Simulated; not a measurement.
CuO (Tenorite): the effect of functional

The system is CuO (Tenorite).

```
CELL_PARAMETERS angstrom
2.29679 -1.67842 0.00000
2.29679 1.67842 0.00000
-0.84299 0.00000 4.95615
ATOMIC_POSITIONS crystal
Cu 0.49680 0.00320 0.50000
Cu 0.00320 0.49680 0.00000
O 0.40560 0.57140 0.75370
O 0.57140 0.40560 0.25370
```

The cell isn't the ideal one: volume scaled by 0.94.

Alike in all runs:

| Quantity | Value |
| --- | --- |
| Program | unnamed code |
| Task | single point |
| Potentials or basis | all-electron LAPW, scalar-relativistic |
| Basis error allowed | 0.002 eV/atom |
| k mesh | 10 × 10 × 5 |
| Occupations | fermi-dirac, width 0.05 eV |
| Spin | no spin polarisation |

```csv
functional,cutoff,pressure (GPa),largest force (eV/Å)
LDA,445 eV (chosen from the basis error),2.3,0.87
PBEsol,446 eV (chosen from the basis error),?,?
r2SCAN,446 eV (chosen from the basis error),11.5,0.95
```

Task: What does the run with functional PBEsol give?

Result: Pressure 9.6 GPa; largest force 0.92 eV/Å.

Caveats: the run has no spin polarisation.

Wall times with 4 atoms in the input: LDA single point, 83 s; PBEsol single point, 1.7 min; r2SCAN single point, 2.1 min. They ran on 2 threads of AMD EPYC 7R43 (Zen 3). Each time covers all that its run computed. The hosts were shared, and the program was a development build.
